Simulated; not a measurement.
# Band structure of BeSe

```
Be Se
1.0
     0.00000    2.58397    2.58397
     2.58397    0.00000    2.58397
     2.58397    2.58397    0.00000
Be Se
1 1
Direct
  0.00000 0.00000 0.00000
  0.75000 0.75000 0.75000
```

Atom numbers follow the list: Be1, Se2.

Structure from Materials Project entry mp-1541 (possibly hypothetical), not relaxed further.

Method: DFT, r2SCAN, all-electron LAPW, scalar-relativistic.

Settings: a Γ-centred 8×8×8 k mesh, Fermi–Dirac smearing of 0.03 eV, basis error target 1 meV/atom, no spin polarisation.

Points in fractions of the reciprocal vectors of this cell: Γ (0, 0, 0), X (-0.5, -0.5, 0), U (-0.375, -0.375, 0.25), K (-0.375, 0, 0.375), L (0, 0, 0.5), W (-0.5, -0.25, 0.25). The path joins them by straight lines in the order Γ–X–U–K–Γ–L–W–X; legs that retrace an earlier one aren't tabulated. Energies are in eV from the top of the valence band.

Problem. Metal or insulator at this level of theory?

Solution. An insulator or semiconductor: gap 3.13 eV, indirect from Γ to X (-0.5, -0.5, 0).

Problem. Tabulate bands 11 to 16, counted from the lowest band of the run, along the path.

Solution. 
```tsv
k (1/Å)	point	band 11	band 12	band 13	band 14	band 15	band 16
0.00	Γ	-14.24	0.00	0.00	0.00	5.01	5.60
0.30		-14.03	-1.10	-0.60	-0.60	5.08	6.30
0.61		-13.45	-2.95	-1.64	-1.64	4.32	6.32
0.91		-12.74	-4.52	-2.40	-2.40	3.51	5.08
1.22	X	-12.38	-5.17	-2.67	-2.67	3.13	4.68
1.32		-12.38	-5.14	-2.82	-2.64	3.28	4.83
1.43		-12.37	-5.05	-3.20	-2.55	3.61	5.33
1.54		-12.38	-4.91	-3.65	-2.41	3.95	6.22
1.65	U	-12.40	-4.74	-4.03	-2.22	4.27	7.39
1.83		-12.42	-4.72	-3.96	-2.40	5.01	8.05
2.02		-12.43	-4.74	-3.74	-2.67	6.34	6.99
2.20		-12.42	-4.72	-3.96	-2.40	5.01	8.05
2.39	K	-12.40	-4.74	-4.03	-2.22	4.27	7.39
2.71		-12.72	-4.69	-3.57	-1.44	5.31	8.34
3.03		-13.39	-3.66	-2.19	-0.62	5.98	6.79
3.36		-14.00	-1.57	-0.72	-0.13	5.46	5.89
3.68	Γ	-14.24	0.00	0.00	0.00	5.01	5.60
3.94		-14.08	-1.29	-0.21	-0.21	5.19	5.95
4.21		-13.65	-3.41	-0.62	-0.62	5.07	6.51
4.47		-13.12	-5.11	-0.95	-0.95	4.94	6.61
4.73	L	-12.86	-5.78	-1.08	-1.08	4.89	6.55
4.95		-12.79	-5.65	-1.71	-1.28	5.45	6.33
5.16		-12.62	-5.28	-2.87	-1.86	6.09	6.25
5.38		-12.43	-4.74	-3.74	-2.67	6.34	6.99
5.59	W	-12.35	-4.50	-3.82	-3.28	6.62	7.90
5.74		-12.35	-4.68	-3.58	-3.20	5.57	6.89
5.90		-12.36	-4.94	-3.16	-3.00	4.33	5.75
6.05		-12.37	-5.11	-2.81	-2.77	3.45	4.96
6.20	X	-12.38	-5.17	-2.67	-2.67	3.13	4.68
```

The run behind this (2 atoms in its input) needed 13 s on one thread (processor not recorded). The program was a development build.
